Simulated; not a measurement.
**Straining CdTe**

These are results of DFT PBEsol, scalar-relativistic, plane waves, PAW, not measurements. Run with 420 eV cutoff, 6×6×4 k-mesh, Gaussian smearing of 0.02 eV, no spin polarisation.

The relaxed crystal:

```
Cd Te
1.0
     4.58439    0.00000    0.00000
    -2.29219    3.97019    0.00000
     0.00000    0.00000    7.51918
Cd Te
2 2
Direct
  0.33333 0.66667 0.00029
  0.66667 0.33333 0.50029
  0.33333 0.66667 0.37471
  0.66667 0.33333 0.87471
```

Deformation: uniaxial strain along c, with the lengths of a and b and the atoms relaxed and the angles held, all within the symmetry that the strain leaves. Energies are extrapolated to zero smearing. Gaps are Kohn–Sham gaps over the whole zone.

Spin-orbit coupling is left out, which matters for the bands and energies of heavy elements.

```csv
strain (%),ΔE (meV/atom),a (Å),b (Å),c (Å),gap (eV)
-6.0,20.0,4.669,4.669,7.068,0.65
-4.0,8.8,4.639,4.639,7.218,0.68
-2.0,2.1,4.611,4.611,7.369,0.71
+0.0,0.0,4.584,4.584,7.519,0.68
+2.0,2.5,4.557,4.557,7.670,0.60
+4.0,9.6,4.533,4.533,7.820,0.50
+6.0,21.1,4.510,4.510,7.970,0.39
```

What stiffness (1/V) d²E/dε² at zero strain does a cubic fit over all points give?

A cubic fit gives (1/V) d²E/dε² = 53 GPa at zero strain (Young's modulus along this axis, angles held).

How does the free axis a answer a small strain?

Between the innermost points its strain is -0.29 times the applied one.

How fast does the gap move with strain on either side?

-15 meV per percent on the compressed side and -43 meV per percent on the stretched side; it is direct at -2.0 %, direct at zero and direct at +2.0 %.

This wurtzite form isn't the usual stable structure of the compound.

Cost: 14 of the runs behind this (inputs of 4 atoms) took 8.1 to 35 s of wall time each (median 17 s), on one thread of AMD EPYC 9R45 (Zen 5) or Arm Neoverse V1. Among them: PBEsol single point, 12 s; PBEsol cell relaxation (6 runs), 21 to 28 s each. Launch command: `dft run input.yaml --threads 1 --pin off --max-ram 2560MiB --backend cpu --events-out ev --progress --plain --runs-dir out`. Each time covers all that its run computed. The hosts were shared, so the times are rough. The program was a development build.
